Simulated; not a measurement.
**BaHCl under changes of volume**

One of the cells (23.323 Å³/atom); the others are scaled copies at fixed shape and fractional positions:

```
Ba Cl H
1.0
     4.40800    0.00000    0.00000
     0.00000    4.40800    0.00000
     0.00000    0.00000    7.20200
Ba Cl H
2 2 2
Direct
  0.50000 0.00000 0.78500
  0.00000 0.50000 0.21500
  0.50000 0.00000 0.35000
  0.00000 0.50000 0.65000
  0.50000 0.50000 0.00000
  0.00000 0.00000 0.00000
```

* Program: an electronic-structure code
* Functional: PBE
* Potentials or basis: built-in PAW
* Cutoff: 420 eV (not typed: the program's choice for these potentials)
* k mesh: 6 × 6 × 4
* Occupations: fermi-dirac, width 0.05 eV
* Spin: no spin polarisation

```tsv
volume (Å³/atom)	energy over the lowest point (meV/atom)	pressure (GPa)	gap on the mesh (eV)	largest force (eV/Å)
21.924	?	?	?	?
22.390	7.67	2.1	3.15	0.402
22.857	2.89	1.2	3.22	0.387
23.323	0.41	0.5	3.28	0.375
23.789	0.00	-0.2	3.34	0.365
24.256	1.45	-0.8	3.40	0.357
24.722	4.57	-1.3	3.45	0.351
```

Question: What does the run at 21.924 Å³/atom give?

Answer: Energy over the lowest point 15.00 meV/atom; pressure 3.0 GPa; gap on the mesh 3.07 eV; largest force 0.419 eV/Å.

Worked out: A Birch-Murnaghan fit of order 3 (a polynomial in V^(-2/3)) to the other rows has its minimum at 23.65 Å³/atom with B0 = V·E''(V) = 33 GPa and B' = 4.3 at fixed shape and positions, which overstates the stiffness. It gives 15.00 meV/atom at 21.924 Å³/atom, against the run's 15.00, and -dE/dV = 3.0 GPa, against 3.0. A straight line through the other rows of the gap, of slope 3.03 eV per unit of ln V (its deformation potential), extrapolates to 3.09 eV, against the run's 3.07.

Energies are extrapolated to zero smearing.

Caveats: spin-orbit coupling is left out, which moves the levels of the heavy elements.

A mesh can miss the band edges.

Timing: 7 timed runs behind this (PBE single point; inputs of 6 atoms) took 4.2 to 5.3 s of wall time each (median 4.4 s), on one thread of Intel Xeon at 2.3 GHz. Launch command: `dft run input.yaml --threads 1 --pin off --max-ram 3584MiB --backend cpu --events-out ev --progress --plain --runs-dir out`. The hosts were shared with other jobs. The program was a development build.
